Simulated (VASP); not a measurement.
# SnS (Fm-3m) in VASP: notebook, part 2 of 2

VASP 6.6.1. The steps go on from the part before.

**10. Single point, PBE**

Contents of INCAR:

```
SYSTEM = SnS
ALGO = Normal
EDIFF = 1E-7
ENCUT = 520
GGA = PE
ISIF = 2
ISMEAR = -1
LASPH = .True.
LCHARG = .False.
LREAL = .False.
LWAVE = .False.
NBANDS = 17
NELM = 100
PREC = Accurate
SIGMA = 0.05
```

Contents of KPOINTS:

```
k-points
0
Gamma
  8 8 8
  0 0 0
```

Contents of POSCAR:

```
SnS
1.0
    0.0000000000      2.9000000000      2.9000000000
    2.9000000000      0.0000000000      2.9000000000
    2.9000000000      2.9000000000      0.0000000000
Sn S
1 1
Direct
    0.5000000000      0.5000000000      0.5000000000
    0.0000000000      0.0000000000      0.0000000000
```

Potentials or basis: VASP PAW PBE potentials, release 64 (Sn_d, S).

On the command line:

```sh
$ cat potpaw_PBE.64/Sn_d/POTCAR potpaw_PBE.64/S/POTCAR > POTCAR
$ mpirun -np 1 vasp_std > vasp.out
```

OUTCAR:

```text
SYSTEM = SnS
   EDIFF = 1E-7
   ENCUT = 520
   GGA = PE
   ISIF = 2
   ISMEAR = -1
   LASPH = .True.
   LREAL = .False.
   NELM = 100
   PREC = Accurate

 ion  position               nearest neighbor table
   1  0.500  0.500  0.500-   2 2.90   2 2.90   2 2.90   2 2.90   2 2.90   2 2.90
   2  0.000  0.000  0.000-   1 2.90   1 2.90   1 2.90   1 2.90   1 2.90   1 2.90

  LATTYP: Found a face centered cubic cell.
 ALAT       =     5.8000000000

  Lattice vectors:

 A1 = (   0.0000000000,   2.9000000000,   2.9000000000)
 A2 = (   2.9000000000,   0.0000000000,   2.9000000000)
 A3 = (   2.9000000000,   2.9000000000,   0.0000000000)

Analysis of symmetry for initial positions (statically):
=====================================================================
 Subroutine PRICEL returns:
 Original cell was already a primitive cell.

 Routine SETGRP: Setting up the symmetry group for a
 face centered cubic supercell.

 Subroutine GETGRP returns: Found 48 space group operations
 (whereof 48 operations were pure point group operations)
 out of a pool of 48 trial point group operations.

The static configuration has the point symmetry O_h .

Analysis of symmetry for dynamics (positions and initial velocities):
=====================================================================
 Subroutine PRICEL returns:
 Original cell was already a primitive cell.

 Routine SETGRP: Setting up the symmetry group for a
 face centered cubic supercell.

 Subroutine GETGRP returns: Found 48 space group operations
 (whereof 48 operations were pure point group operations)
 out of a pool of 48 trial point group operations.

The dynamic configuration has the point symmetry O_h .

 Subroutine INISYM returns: Found 48 space group operations
 (whereof 48 operations are pure point group operations),
 and found     1 'primitive' translations

----------------------------------------------------------------------------------------

[... 114 lines left out ...]
   IMIX   =      4    mixing-type and parameters
     AMIX     =   0.40;   BMIX     =  1.00
     AMIX_MAG =   1.60;   BMIX_MAG =  1.00
  volume/ion in A,a.u.               =      24.39       164.59
  Fermi-wavevector in a.u.,A,eV,Ry     =   1.216214  2.298312 20.125434  1.479178
  Thomas-Fermi vector in A             =   2.351576
   LORBIT       =      0    0 simple, 1 ext, 2 COOP (PROOUT), +10 PAW based schemes
   GGA     = PE    functional components
   LHFCALC =     F    Hartree Fock is set to
   AEXX    =    0.0000 exact exchange contribution
   IVDW    =     0    specifies the selected vdW correction
   LEPSILON=     F    determine dielectric tensor
   LRPA    =     F    only Hartree local field effects (RPA)
 non-spin polarized calculation
  energy-cutoff  :      520.00
  volume of cell :       48.78
 maximum number of plane-waves:      1363
 NGX is ok and might be reduce to    32
   NGX = 15   NGY = 15   NGZ = 15

 number of electron      19.9999995 magnetization

 Free energy of the ion-electron system (eV)
  ---------------------------------------------------
  ext. energy  EPLUGINS =         0.00000000
  ---------------------------------------------------
  free energy    TOTEN  =        -8.77834835 eV

  energy without entropy =       -8.77829682  energy(sigma->0) =       -8.77832258

 E-fermi :   6.8969     XC(G=0):  -9.8212

 val. band max:        6.6248651185   @ k =   0.5000   0.0000   0.0000
 cond. band min:       7.2549698832   @ k =   0.5000   0.0000   0.0000
 fundamental gap:      0.6301047647
 Fermi energy:         6.8969115646

 k-point     1 :       0.0000    0.0000    0.0000
  band No.  band energies     occupation
      1     -15.0322      2.00000
      2     -15.0322      2.00000
      3     -15.0322      2.00000
      4     -15.0235      2.00000
      5     -15.0235      2.00000
      6      -7.4058      2.00000
[... 557 lines left out ...]
      4     -15.0211      2.00000
      5     -15.0057      2.00000
      6      -5.9223      2.00000
[... 9 lines left out ...]
     16      18.1115      0.00000
     17      18.8496      0.00000

------------------------ aborting loop because EDIFF is reached ----------------------------------------

  FORCE on cell =-STRESS in cart. coord.  units (eV):
  Direction    XX          YY          ZZ          XY          YZ          ZX
  --------------------------------------------------------------------------------------
  -------------------------------------------------------------------------------------
  Total        0.3791925      0.3791925      0.3791925      0.0000000     -0.0000000      0.0000000
  in kB       12.4550761     12.4550761     12.4550761      0.0000000     -0.0000000      0.0000000
  external PRESSURE =      12.4550761 kB  Pullay stress =       0.0000000 kB

 VOLUME and BASIS-vectors are now :
 -----------------------------------------------------------------------------
  energy-cutoff  :      520.00
  volume of cell :       48.78
      direct lattice vectors                 reciprocal lattice vectors
     0.000000000  2.900000000  2.900000000    -0.172413793  0.172413793  0.172413793
     2.900000000  0.000000000  2.900000000     0.172413793 -0.172413793  0.172413793
     2.900000000  2.900000000  0.000000000     0.172413793  0.172413793 -0.172413793

 POSITION                                       TOTAL-FORCE (eV/Angst)
 -----------------------------------------------------------------------------------
      2.90000      2.90000      2.90000         0.000000      0.000000      0.000000
      0.00000      0.00000      0.00000         0.000000     -0.000000     -0.000000
 -----------------------------------------------------------------------------------
    total drift:                                0.000000     -0.000000      0.000000

  FREE ENERGIE OF THE ION-ELECTRON SYSTEM (eV)
  ---------------------------------------------------
  free  energy   TOTEN  =        -8.7783483468 eV

  energy  without entropy=       -8.7782968154  energy(sigma->0) =       -8.77832258
```

OSZICAR:

```text
N       E                     dE             d eps       ncg     rms          rms(c)
DAV:   1     0.123950293205E+03    0.12395E+03   -0.99776E+03   987   0.153E+03
DAV:   2     0.267884590627E+01   -0.12127E+03   -0.11772E+03  1027   0.335E+02
DAV:   3    -0.880154356309E+01   -0.11480E+02   -0.11379E+02  1250   0.890E+01
DAV:   4    -0.910184107186E+01   -0.30030E+00   -0.30001E+00  1206   0.152E+01
DAV:   5    -0.910887449858E+01   -0.70334E-02   -0.70321E-02  1358   0.237E+00    0.587E+00
DAV:   6    -0.877460858702E+01    0.33427E+00   -0.92762E-01  1436   0.537E+00    0.388E+00
DAV:   7    -0.877638239738E+01   -0.17738E-02   -0.10373E-01  1163   0.153E+00    0.199E+00
DAV:   8    -0.877841396336E+01   -0.20316E-02   -0.11723E-02  1171   0.933E-01    0.161E-01
DAV:   9    -0.877819991374E+01    0.21405E-03   -0.19234E-03  1428   0.318E-01    0.668E-02
DAV:  10    -0.877834067261E+01   -0.14076E-03   -0.28633E-04  1119   0.949E-02    0.204E-02
DAV:  11    -0.877834814045E+01   -0.74678E-05   -0.15798E-05  1276   0.340E-02    0.686E-03
DAV:  12    -0.877834844058E+01   -0.30013E-06   -0.14428E-06  1269   0.157E-02    0.304E-03
DAV:  13    -0.877834834675E+01    0.93830E-07   -0.87828E-08   881   0.297E-03
   1 F= -.87783483E+01 E0= -.87783226E+01  d E =-.515313E-04
```

It took 11 s on 1 thread of Intel Xeon Platinum 8488C (Sapphire Rapids), shared host; peak memory 0.17 GiB.

Results:

```
Free energy            : -8.7783 eV
Pressure               : 1.2 GPa
Band gap on the k mesh : 0.63 eV, direct
```

Levels at points of the mesh, in eV from the valence-band top:
| k point | band 8 | band 9 | band 10 | band 11 | band 12 | band 13 |
| --- | --- | --- | --- | --- | --- | --- |
| (0.00, 0.00, 0.00) | -2.61 | -2.61 | -2.61 | 4.81 | 4.81 | 4.81 |
| (0.50, 0.00, 0.00) | -2.40 | -2.40 | 0.00 | 0.63 | 1.44 | 1.44 |
| (0.50, 0.50, 0.00) | -5.86 | -4.00 | -4.00 | 3.01 | 5.44 | 5.44 |

Caveat: spin-orbit coupling is left out, which moves the levels of the heavy elements.

**11. Single point, PBE (atoms moved at random, drawn with an rms of 0.05 Å)**

Contents of INCAR:

```
SYSTEM = SnS
PREC = Accurate
ENCUT = 520
EDIFF = 1E-7
ISMEAR = -1
SIGMA = 0.05
LREAL = .False.
LASPH = .True.
NELM = 80
ALGO = Normal
ISIF = 2
LWAVE = .False.
LCHARG = .False.
GGA = PE
NBANDS = 17
```

Contents of KPOINTS:

```
regular mesh
0
Gamma
  8 8 8
  0 0 0
```

Contents of POSCAR:

```
SnS
1.0
    0.0000000000      2.9000000000      2.9000000000
    2.9000000000      0.0000000000      2.9000000000
    2.9000000000      2.9000000000      0.0000000000
Sn S
1 1
Direct
    0.5071720000      0.5029090000      0.4996910000
   -0.0037280000      0.0118650000     -0.0006810000
```

On the command line:

```sh
$ cat potpaw_PBE.64/Sn_d/POTCAR potpaw_PBE.64/S/POTCAR > POTCAR
$ mpirun -np 1 vasp_std > vasp.out
```

Wall time 2.6 min (1 thread of Intel Xeon Platinum 8488C (Sapphire Rapids), shared host); peak memory 0.34 GiB.

It converged, with:

- Free energy: -8.7783 eV
- Pressure: 1.3 GPa
- Largest force: 0.005 eV/Å
- Band gap on the k mesh: 0.63 eV, direct

Forces in eV/Å, atoms in the order of the input:
```
Sn   0.003 -0.004 -0.001
S   -0.003  0.004  0.001
```

Levels at points of the mesh, in eV from the valence-band top:
```tsv
k point	band 8	band 9	band 10	band 11	band 12	band 13
(0.00, 0.00, 0.00)	-2.62	-2.62	-2.61	4.78	4.79	4.81
(0.50, 0.00, 0.00)	-2.41	-2.40	-0.01	0.64	1.44	1.44
(0.00, 0.50, 0.00)	-2.41	-2.40	-0.01	0.63	1.44	1.44
(0.00, 0.00, 0.50)	-2.40	-2.40	0.00	0.63	1.44	1.44
(0.50, 0.50, 0.50)	-2.41	-2.40	0.00	0.63	1.44	1.44
(0.50, 0.50, 0.00)	-5.85	-4.00	-3.99	3.00	5.44	5.46
(0.00, 0.50, 0.50)	-5.77	-4.00	-4.00	3.00	5.45	5.45
(0.50, 0.00, 0.50)	-5.74	-4.00	-4.00	3.01	5.44	5.45
```

Caveat: spin-orbit coupling is left out, which moves the levels of the heavy elements. A k mesh can miss the band edges.

**12. Equation of state, PBE, 22.93 Å³/atom (volume scaled by 0.94)**

Contents of INCAR:

```
PREC = Accurate
ENCUT = 520
EDIFF = 1E-7
ISMEAR = -1
SIGMA = 0.05
LREAL = False
LASPH = True
NELM = 80
ALGO = Normal
ISIF = 2
LWAVE = False
LCHARG = False
GGA = PE
NBANDS = 17
```

Contents of KPOINTS:

```
regular mesh
0
Gamma
  8 8 8
```

Contents of POSCAR:

```
SnS
1.0
    0.0000000000      2.8407997153      2.8407997153
    2.8407997153      0.0000000000      2.8407997153
    2.8407997153      2.8407997153      0.0000000000
Sn S
1 1
Direct
    0.5000000000      0.5000000000      0.5000000000
    0.0000000000      0.0000000000      0.0000000000
```

Potentials or basis: VASP PAW PBE potentials, release 64 (Sn_d, S).

On the command line:

```sh
$ cat potpaw_PBE.64/Sn_d/POTCAR potpaw_PBE.64/S/POTCAR > POTCAR
$ mpirun -np 1 vasp_std > vasp.out
```

Run time: 21 s. Hardware: 1 thread of Intel Xeon Platinum 8488C (Sapphire Rapids), shared host; peak memory 0.17 GiB.

It converged, with:

- Free energy: -8.7184 eV
- Pressure: 5.4 GPa
- Band gap on the k mesh: 0.71 eV, indirect (least direct gap 0.85 eV)

Caveat: spin-orbit coupling is left out, which moves the levels of the heavy elements.

**13. Equation of state, PBE, 23.41 Å³/atom (volume scaled by 0.96)**

Contents of INCAR:

```
  PREC = Accurate
  ENCUT = 520
  EDIFF = 1E-7
  ISMEAR = -1
  SIGMA = 0.05
  LREAL = False
  LASPH = True
  NELM = 100
  ALGO = Normal
  ISIF = 2
  LWAVE = False
  LCHARG = False
  GGA = PE
  NBANDS = 17
```

KPOINTS is that of step 12.

Contents of POSCAR:

```
SnS
1.0
    0.0000000000      2.8608060062      2.8608060062
    2.8608060062      0.0000000000      2.8608060062
    2.8608060062      2.8608060062      0.0000000000
Sn S
1 1
Direct
    0.5000000000      0.5000000000      0.5000000000
    0.0000000000      0.0000000000      0.0000000000
```

On the command line:

```sh
$ cat potpaw_PBE.64/Sn_d/POTCAR potpaw_PBE.64/S/POTCAR > POTCAR
$ mpirun -np 1 vasp_std > vasp.out
```

It took 26 s on 1 thread of Intel Xeon Platinum 8488C (Sapphire Rapids), shared host; peak memory 0.17 GiB.

The run converged. Its results:

```yaml
Free_energy: -8.7469 eV
Pressure: 3.9 GPa
Band_gap_on_the_k_mesh: 0.68 eV, indirect (least direct gap 0.84 eV)
```

Caveat: spin-orbit coupling is left out, which moves the levels of the heavy elements.

**14. Equation of state, PBE, 23.90 Å³/atom (volume scaled by 0.98)**

Contents of INCAR:

```
SYSTEM = SnS
ALGO = Normal ; EDIFF = 1E-7
ENCUT = 520 ; GGA = PE
ISIF = 2 ; ISMEAR = -1
LASPH = .True. ; LCHARG = .False.
LREAL = .False. ; LWAVE = .False.
NBANDS = 17 ; NELM = 60
PREC = Accurate ; SIGMA = 0.05
```

Contents of KPOINTS:

```
k-points
0
Gamma
  8 8 8
  0 0 0
```

Contents of POSCAR:

```
SnS
1.0
    0.0000000000      2.8805363263      2.8805363263
    2.8805363263      0.0000000000      2.8805363263
    2.8805363263      2.8805363263      0.0000000000
Sn S
1 1
Direct
    0.5000000000      0.5000000000      0.5000000000
    0.0000000000      0.0000000000      0.0000000000
```

On the command line:

```sh
$ cat potpaw_PBE.64/Sn_d/POTCAR potpaw_PBE.64/S/POTCAR > POTCAR
$ mpirun -np 1 vasp_std > vasp.out
```

Wall time 22 s (1 thread of Intel Xeon Platinum 8488C (Sapphire Rapids), shared host); peak memory 0.17 GiB.

It converged, with:

```
Free energy            : -8.7666 eV
Pressure               : 2.5 GPa
Band gap on the k mesh : 0.66 eV, indirect (least direct gap 0.73 eV)
```

Caveat: spin-orbit coupling is left out, which moves the levels of the heavy elements.

**15. Equation of state, PBE, 24.88 Å³/atom (volume scaled by 1.02)**

Contents of INCAR:

```
SYSTEM = SnS
ALGO = Normal
EDIFF = 1E-7
ENCUT = 520
GGA = PE
ISIF = 2
ISMEAR = -1
LASPH = .True.
LCHARG = .False.
LREAL = .False.
LWAVE = .False.
NBANDS = 17
NELM = 80
PREC = Accurate
SIGMA = 0.05
```

KPOINTS is that of step 14.

Contents of POSCAR:

```
SnS
1.0
    0.0000000000      2.9192058577      2.9192058577
    2.9192058577      0.0000000000      2.9192058577
    2.9192058577      2.9192058577      0.0000000000
Sn S
1 1
Direct
    0.5000000000      0.5000000000      0.5000000000
    0.0000000000      0.0000000000      0.0000000000
```

Potentials or basis: VASP PAW PBE potentials, release 64 (Sn_d, S).

On the command line:

```sh
$ cat potpaw_PBE.64/Sn_d/POTCAR potpaw_PBE.64/S/POTCAR > POTCAR
$ mpirun -np 1 vasp_std > vasp.out
```

Run time: 20 s. Hardware: 1 thread of Intel Xeon Platinum 8488C (Sapphire Rapids), shared host; peak memory 0.17 GiB.

The run converged. Its results:

```yaml
Free_energy: -8.7828 eV
Pressure: 0.1 GPa
Band_gap_on_the_k_mesh: 0.53 eV, direct
```

Caveat: spin-orbit coupling is left out, which moves the levels of the heavy elements.

**16. Equation of state, PBE, 25.36 Å³/atom (volume scaled by 1.04)**

Contents of INCAR:

```
SYSTEM = SnS
ALGO     = Normal         ! electronic algorithm
EDIFF    = 1E-7           ! SCF threshold, eV
ENCUT    = 520            ! plane-wave cutoff, eV
GGA      = PE             ! functional
ISIF     = 2              ! what is computed and relaxed
ISMEAR   = -1             ! smearing method
LASPH    = .TRUE.         ! aspherical terms in the spheres
LCHARG   = .FALSE.        ! write CHGCAR
LREAL    = .FALSE.        ! projectors in reciprocal space
LWAVE    = .FALSE.        ! write WAVECAR
NBANDS   = 17             ! bands
NELM     = 100            ! most SCF steps
PREC     = Accurate       ! precision mode
SIGMA    = 0.05           ! smearing width, eV
```

Contents of KPOINTS:

```
k-points
0
G
  8 8 8
  0 0 0
```

Contents of POSCAR:

```
SnS
1.0
    0.0000000000      2.9381622711      2.9381622711
    2.9381622711      0.0000000000      2.9381622711
    2.9381622711      2.9381622711      0.0000000000
Sn S
1 1
Direct
    0.5000000000      0.5000000000      0.5000000000
    0.0000000000      0.0000000000      0.0000000000
```

On the command line:

```sh
$ cat potpaw_PBE.64/Sn_d/POTCAR potpaw_PBE.64/S/POTCAR > POTCAR
$ mpirun -np 1 vasp_std > vasp.out
```

Wall time 20 s (1 thread of Intel Xeon Platinum 8488C (Sapphire Rapids), shared host); peak memory 0.18 GiB.

The run converged. Its results:

```yaml
Free_energy: -8.7808 eV
Pressure: -0.9 GPa
Band_gap_on_the_k_mesh: 0.44 eV, direct
```

Caveat: spin-orbit coupling is left out, which moves the levels of the heavy elements.

**17. Equation of state, PBE, 25.85 Å³/atom (volume scaled by 1.06)**

Contents of INCAR:

```
SYSTEM = SnS
PREC     = Accurate       ! precision mode
ENCUT    = 520            ! plane-wave cutoff, eV
EDIFF    = 1E-7           ! SCF threshold, eV
ISMEAR   = -1             ! smearing method
SIGMA    = 0.05           ! smearing width, eV
LREAL    = .False.        ! projectors in reciprocal space
LASPH    = .True.         ! aspherical terms in the spheres
NELM     = 60             ! most SCF steps
ALGO     = Normal         ! electronic algorithm
ISIF     = 2              ! what is computed and relaxed
LWAVE    = .False.        ! write WAVECAR
LCHARG   = .False.        ! write CHGCAR
GGA      = PE             ! functional
NBANDS   = 17             ! bands
```

Contents of KPOINTS:

```
Automatic mesh
0
Gamma
  8 8 8
  0 0 0
```

Contents of POSCAR:

```
SnS
1.0
    0.0000000000      2.9568771850      2.9568771850
    2.9568771850      0.0000000000      2.9568771850
    2.9568771850      2.9568771850      0.0000000000
Sn S
1 1
Direct
    0.5000000000      0.5000000000      0.5000000000
    0.0000000000      0.0000000000      0.0000000000
```

On the command line:

```sh
$ cat potpaw_PBE.64/Sn_d/POTCAR potpaw_PBE.64/S/POTCAR > POTCAR
$ mpirun -np 1 vasp_std > vasp.out
```

Run time: 25 s. Hardware: 1 thread of Intel Xeon Platinum 8488C (Sapphire Rapids), shared host; peak memory 0.18 GiB.

Results (log left out):

```yaml
Free_energy: -8.7728 eV
Pressure: -1.8 GPa
Band_gap_on_the_k_mesh: 0.36 eV, direct
```

Caveat: spin-orbit coupling is left out, which moves the levels of the heavy elements.

**18. Equation of state, PBE**

Potentials or basis: VASP PAW PBE potentials, release 64 (Sn_d, S).

This step only gathers the single runs of the series.

Results:

```yaml
Equilibrium_volume: 24.96 Å³/atom
Bulk_modulus: 54 GPa
Pressure_derivative_of_the_bulk_modulus: 4.0
```

Energy against volume, from the lowest point:
```csv
volume (Å³/atom),energy (meV/atom)
22.926,32.24
23.413,17.98
23.901,8.11
24.389,2.25
24.877,0.00
25.365,1.03
25.852,5.02
```

**19. Summary**

```csv
task,level,cell,ladder,gap on the mesh (eV),pressure (GPa),V0 of scaled cells (Å³/atom),B0 (GPa)
single point,PBEsol,as given,free,0.67,-1.8,-,-
equation of state,PBEsol,as given,free,-,-,23.66,61
single point,PBE,as given,-,0.63,1.2,-,-
single point,PBE,"atoms moved at random, drawn with an rms of 0.05 Å",-,0.63,1.3,-,-
equation of state,PBE,as given,-,-,-,24.96,54
```

Alike in all rows: potentials or basis VASP PAW PBE potentials, release 64 (Sn_d, S); no spin polarisation; k mesh 8 × 8 × 8; cutoff (eV) 520; smearing fermi-dirac 0.05 eV.

Caveats: spin-orbit coupling is left out, which moves the levels of the heavy elements (some runs); the PAW data sets were made with another functional, which shifts forces and pressure a little (some runs).

Total energies depend on the potentials used, so only differences within one code and one set of settings carry meaning.
